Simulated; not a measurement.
# EuZn2P2 with scf.initial_density.chi_scale changed

All numbers are calculated (PBEsol, collinear spin, no spin-orbit coupling; PAW set soft_2, 420 eV, k-mesh 3×3×3), not measured. These are the settings of the reference run.

Cell:

```
cell
1.0
     0.0000    0.0000   -6.7233
     8.0387    0.0000    0.0000
    -4.0194   -6.9617    0.0000
Eu Zn P
4 8 8
Direct
  0.0227 0.9836 0.0078
  0.0083 0.9805 0.5211
  0.0227 0.4938 0.5180
  0.5618 0.2413 0.2602
  0.9238 0.5494 0.9522
  0.6696 0.6701 0.3362
  0.6696 0.1655 0.8314
  0.6272 0.6577 0.8439
  0.3736 0.8311 0.1980
  0.1887 0.3932 0.1084
  0.3753 0.8025 0.6991
  0.3736 0.3036 0.6705
  0.2230 0.1434 0.3581
  0.3192 0.6546 0.3643
  0.3192 0.1372 0.8470
  0.2512 0.6332 0.8684
  0.7336 0.8572 0.1789
  0.8486 0.3813 0.1203
  0.7447 0.8218 0.6799
  0.7336 0.3227 0.6444
```

The reference run of this cell is solved again as a single point with these keys changed:

| key | reference run | changed run |
| --- | --- | --- |
| scf.initial_density.chi_scale | not typed | 0.1 |

Task: Does this change matter?

Result: 

| quantity | reference run | changed run |
| --- | --- | --- |
| energy, changed less reference (meV an atom) | 0 | 0.0 |
| largest force (eV/Å) | 0.01 | 0.01 |
| gap on the mesh (eV) | 0.00 | 0.00 |
| moment of the cell (μB) | 27.91 | 27.91 |

The results hardly move, so this setting matters little here, or the typed value is the one that the program takes anyway. It took 22 iterations.

Caveats: the reference run: 4f shell without a U, which puts 4f levels too near the Fermi level; the reference run: open f or d shells may hold a state above the lowest; a single point, atoms not relaxed again.

Time and hardware: 4 timed runs behind this (inputs of 5 to 20 atoms) took 18 s to 13 min of wall time each, on 8 threads of Arm Neoverse V2. Among them: PBEsol single point (20 atoms), 18 s; PBEsol cell relaxation (5 atoms), 28 s; PBEsol relaxation (20 atoms), 13 min. Launch command: `dft run input.yaml --threads 8 --pin off --max-ram 14336MiB --backend cpu --events-out ev --progress --plain --runs-dir out`. This isn't a like-for-like benchmark. The hosts were shared with other jobs. The program was a development build.
